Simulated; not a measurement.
# Bi2Pd (Urvantsevite) (I4/mmm): equation of state

How stiff is Bi2Pd (Urvantsevite) in PBEsol, and what volume does it want? The cell is scaled to several volumes.

Program: an electronic-structure code. These are calculated values, not measurements. Logs are shortened: lines on timing, memory, paths and dates and some standing lists are left out, and cuts for length are marked.

## Step 1: The structure

Symmetry: I4/mmm, No. 139, tetragonal system. Conventional cell: a = 3.362 Å, b = 3.362 Å, c = 12.983 Å, α = 90.00°, β = 90.00°, γ = 90.00°. Around Bi (site symmetry 4mm) lie 4 Pd at 2.97 Å and 4 Bi at 3.36 Å. Around Pd (site symmetry 4/mmm) lie 8 Bi at 2.97 Å and 4 Pd at 3.36 Å.

## Step 2: Equation of state, PBEsol

Potentials or basis: all-electron LAPW, scalar-relativistic.

No new run: the results of the series are fitted here.

Results:

```yaml
Equilibrium_volume: 24.11 Å³/atom
Bulk_modulus_at_fixed_shape_and_positions: 90 GPa
Pressure_derivative_of_the_bulk_modulus: 4.9
```

Energy against volume, from the lowest point:
| volume (Å³/atom) | energy (meV/atom) |
| --- | --- |
| 22.990 | 15.80 |
| 23.480 | 4.63 |
| 23.969 | 0.00 |
| 24.458 | 1.17 |
| 24.947 | 7.49 |
| 25.436 | 18.38 |
| 25.925 | 33.33 |

Caveat: the cell was scaled at fixed shape and fractional positions, which overstates the stiffness of a crystal with free parameters, most of all of layers and chains.

Cost: the PBEsol equation of state behind this (3 atoms in its input) took 5.9 min (wall time) on 2 threads of Arm Neoverse V2. The host was shared, so the time is rough. The program was a development build.
